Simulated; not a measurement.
AlGaN2: frozen normal mode

Computed with an electronic-structure code, DFT r2SCAN, scalar-relativistic, plane waves, PAW. Cutoff 500 eV, Γ-centred 12×12×4 k-points, Gaussian smearing of 0.05 eV. No spin polarisation. Energies are free energies at this smearing, counted from the undisturbed cell; pressure is positive in compression.

Zero of the scan (relaxed at this level; it needn't be the usual structure):

```xyz
8
Lattice="3.1434 0.0000 0.0000 -1.5717 2.7222 0.0000 0.0000 0.0000 10.1861" Properties=species:S:1:pos:R:3 pbc="T T T"
Al    3.1434    0.0000    5.0895
Al    3.1434    0.0000   10.1826
Ga    1.5717    0.9074    2.5328
Ga    1.5717    0.9074    7.6258
N     1.5717    0.9074    0.5715
N     1.5717    0.9074    5.6645
N     3.1434    0.0000    3.1963
N     3.1434    0.0000    8.2894
```

A zone-centre mode of this cell is frozen in: each atom moves by x times its row below, so x is the largest displacement.
```
atom ux uy uz
 Al1   0.103   0.103  0.000
 Al2  -0.103  -0.103  0.000
 Ga3   0.707   0.707  0.000
 Ga4  -0.707  -0.707  0.000
  N5  -0.037  -0.037  0.000
  N6   0.037   0.037  0.000
  N7   0.632   0.632  0.000
  N8  -0.632  -0.632  0.000
```

```
  x (Å)  ΔE (meV/cell) force along the mode (eV/Å) pressure (GPa) gap on the mesh (eV)
-0.2000          156.3                         1.56            -0.2                  3.32
-0.1000           39.1                         0.78            -0.1                  3.38
 0.0000            0.0                         0.00             0.0                  3.39
 0.0500            9.8                        -0.39             0.0                  3.39
 0.1500           87.9                            ?               ?                  3.35
 0.1750          119.7                        -1.37            -0.2                  3.34
```

By symmetry 0.2000 repeats -0.2000, -0.1500 repeats 0.1500, 0.1000 repeats -0.1000, -0.0500 repeats 0.0500 in energy, with the opposite slope along the path.

**Question.** Give the withheld values.

**Answer.** force along the mode (eV/Å) at x (Å) = 0.1500: -1.17; pressure (GPa) at x (Å) = 0.1500: -0.1.

Cost: 6 runs of about 13 core-minutes in all, on Arm Neoverse V2 (shared hosts).